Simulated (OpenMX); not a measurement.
Mg2Ge:

```
CELL_PARAMETERS angstrom
0.00000 3.18900 3.18900
3.18900 0.00000 3.18900
3.18900 3.18900 0.00000
ATOMIC_POSITIONS crystal
Ge 0.00000 0.00000 0.00000
Mg 0.75000 0.75000 0.75000
Mg 0.25000 0.25000 0.25000
```

Base run:

- Program: OpenMX 3.8.5
- Functional: PBE
- Dispersion: D3
- Potentials or basis: OpenMX 2013 PBE set, Ge7.0-s3p2d2, Mg7.0-s3p2d1, grid cutoff 500 Ry
- k mesh: 5 × 5 × 5
- Occupations: fermi-dirac, width 0.05 eV
- Spin: no spin polarisation

Its results: band gap on the k mesh 0.41 eV, indirect (least direct gap 1.20 eV); pressure 0.0 GPa.

Problem. The run is repeated on the same cell with these changes: dispersion from D3 to none. What comes out?

Solution. Band gap on the k mesh 0.41 eV, indirect (least direct gap 1.20 eV); pressure 2.0 GPa.

Dispersion adds attraction, which lowers the pressure at fixed volume and, as a term added to the energy, leaves the levels alone.

Caveats: an odd mesh through Γ misses points on the zone boundary, where band edges often lie; the basis of atomic orbitals isn't converged, which shifts pressures, moduli and gaps.

Wall-clock times with 3 atoms in the input: PBE single point, 62 s; PBE+D3 single point, 62 s. They ran on one thread of Arm Neoverse V2. This isn't a like-for-like benchmark. The hosts were shared, so the times are rough.
